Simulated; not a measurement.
# KMnF3: experiment and calculation

**Experimental background.**

From a printed reference work, data compilation, for a bulk crystal of KMnF3 at 298 K: lattice constant a 4.19 Å.

The results are compared with them further down.

Computed with DFT PBE+U, scalar-relativistic, plane waves, PAW.

Plane waves to 420 eV, a k mesh through Γ of 6×6×6 on the computed 5-atom cell and Gaussian smearing (0.02 eV); U_eff Mn 3.90 eV on the d shells (Löwdin-orthogonalised atomic orbitals); collinear spin from starting moments 0 4.69 0 0 0 μB.

Relaxed structure, symmetry kept:

```cif
data_structure
_symmetry_space_group_name_H-M 'Pm-3m'
_symmetry_Int_Tables_number 221
_cell_length_a 4.2770
_cell_length_b 4.2770
_cell_length_c 4.2770
_cell_angle_alpha 90.000
_cell_angle_beta 90.000
_cell_angle_gamma 90.000
_cell_volume 78.24
loop_
_atom_site_label
_atom_site_type_symbol
_atom_site_symmetry_multiplicity
_atom_site_Wyckoff_symbol
_atom_site_fract_x
_atom_site_fract_y
_atom_site_fract_z
_atom_site_occupancy
K1 K 1 b 0.50000 0.50000 0.50000 1
Mn1 Mn 1 a 0.00000 0.00000 0.00000 1
F1 F 3 d 0.50000 0.00000 0.00000 1
```

| Property | Result |
| --- | --- |
| Space group | Pm-3m (No. 221) |
| Volume per atom | 15.65 Å³ |
| Kohn–Sham band gap | 2.70 eV, indirect from (-0.026, -0.500, -0.500) to Γ |
| Löwdin character of the top 1 eV of the valence band | Mn 3d 54 %, F 2p 44 % |
| Löwdin character of the lowest 1 eV of the conduction band | K 4s 50 %, Mn 4s 26 %, F 2s 17 % |
| Electron masses at the edge by Cartesian direction of the standard setting (m_e; degenerate bands sorted by energy; no spin-orbit coupling) | x: 0.50; y: 0.50; z: 0.50 |
| Hole masses at the edge by Cartesian direction of the standard setting (m_e; degenerate bands sorted by energy; no spin-orbit coupling) | x: over 30; y: 0.72; z: 0.72 |
| Bulk modulus | 60 GPa |
| Its pressure derivative | 4.6 |
| Bader charges (e) | K (1 in the cell) 0.89, Mn (1 in the cell) 1.62, F (3 in the cell) -0.84 |
| Total moment | 5.00 μB per cell |
| Site moments (μB; atoms counted from 1 over the whole cell) | Mn (atom 2) 4.27, F (atom 3) 0.05, F (atom 4) 0.05, F (atom 5) 0.05 |

The state reached may not be the lowest one.

Only this magnetic start was tried.

A measured lattice constant a of KMnF3 is 4.19 Å (298 K; a printed reference work, data compilation); the calculated 4.277 Å misses it by +2.1 %. The measured value has few digits, which limits the comparison. The calculation is for 0 K without zero-point motion. The calculated magnetic order may not be the real one, and cell, gap and energy hang on it, so these differences aren't the functional's alone.

Symmetry holds off the tilts and polar distortions that many cubic perovskites undergo.

Run times: 11 of the runs behind this (inputs of 5 atoms) took 11 to 56 s of wall time each (median 14 s), on one thread (processor not recorded). Among them: PBE+U single point (7 runs), 12 to 15 s each; PBE+U cell relaxation, 56 s. Each time covers all that its run computed. The program was a development build.
